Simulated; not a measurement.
Crystal: NaMgF3.

```
Mg Na F
1.0
     3.95084    0.00000    0.00000
     0.00000    3.95084    0.00000
     0.00000    0.00000    3.95084
Mg Na F
1 1 3
Direct
  0.50000 0.50000 0.50000
  0.00000 0.00000 0.00000
  0.00000 0.50000 0.50000
  0.50000 0.00000 0.50000
  0.50000 0.50000 0.00000
```

The cell comes from a database or a generator and needn't be the stable form of this composition.

Base run:

* Program: an electronic-structure code
* Functional: PBEsol
* Potentials or basis: built-in PAW
* Cutoff: 420 eV
* Density cutoff: 1680 eV
* k mesh: 7 × 7 × 7
* Occupations: fermi-dirac, width 0.05 eV
* Spin: no spin polarisation

Its results: band gap on the k mesh 5.88 eV, indirect (least direct gap 6.29 eV); pressure -2.3 GPa.

The run is repeated on the same cell with these changes: functional from PBEsol to r2SCAN; cutoff from 420 eV to 500 eV; density cutoff from 1680 eV to 2000 eV. What comes out?

Band gap on the k mesh 6.86 eV, indirect (least direct gap 7.26 eV); pressure -3.5 GPa.

r2SCAN gives the wider gap, since meta-GGAs in the generalised Kohn-Sham scheme recover part of the derivative discontinuity.

Caveats: the PAW data sets come from PBE, with cores solved anew for the run's functional, which leaves a small shift of forces and pressure.

A k mesh can miss the band edges.

Not every run made on this cell is shown here.

Wall times with 5 atoms in the input: PBEsol band structure, 4 s; r2SCAN band structure, 8.9 s. They ran on 2 threads of AMD EPYC 7R43 (Zen 3). Launch command: `dft run input.yaml --threads 2 --pin off --max-ram 5632MiB --backend cpu --events-out ev --progress --plain --runs-dir out`. The times give a sense of scale, and aren't a controlled comparison. The hosts were shared, and the program was a development build.
